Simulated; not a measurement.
MgSe: the effect of functional

Crystal: MgSe.

```
CELL_PARAMETERS angstrom
4.19313 0.00000 0.00000
-2.09657 3.63136 0.00000
0.00000 0.00000 6.77097
ATOMIC_POSITIONS crystal
Se 0.33333 0.66667 0.37669
Se 0.66667 0.33333 0.87669
Mg 0.33333 0.66667 0.99831
Mg 0.66667 0.33333 0.49831
```

The cell comes from a database or a generator and needn't be the stable form of this composition.

The cell isn't the ideal one: volume scaled by 0.98.

Alike in all runs:

| Quantity | Value |
| --- | --- |
| Program | unnamed code |
| Task | single point |
| Potentials or basis | all-electron LAPW, scalar-relativistic |
| Basis error allowed | 0.002 eV/atom |
| k mesh | 7 × 7 × 4 |
| Occupations | fermi-dirac, width 0.05 eV |
| Spin | no spin polarisation |

Q: One run gave: gap on the mesh 2.48 eV; pressure -0.9 GPa. Which functional did it use?
A. PBEsol
B. LDA
C. r2SCAN

A: B.

| functional | cutoff | gap on the mesh (eV) | pressure (GPa) |
| --- | --- | --- | --- |
| LDA | 209 eV (chosen from the basis error) | 2.48 | -0.9 |
| PBEsol | 208 eV (chosen from the basis error) | 2.60 | 0.7 |
| r2SCAN | 208 eV (chosen from the basis error) | 3.46 | 1.0 |

Wall-clock times with 4 atoms in the input: LDA single point, 13 s; PBEsol single point, 15 s; r2SCAN single point, 16 s. They ran on 2 threads of Arm Neoverse V2. Each time covers all that its run computed. The hosts were shared, so the times are rough. The program was a development build.
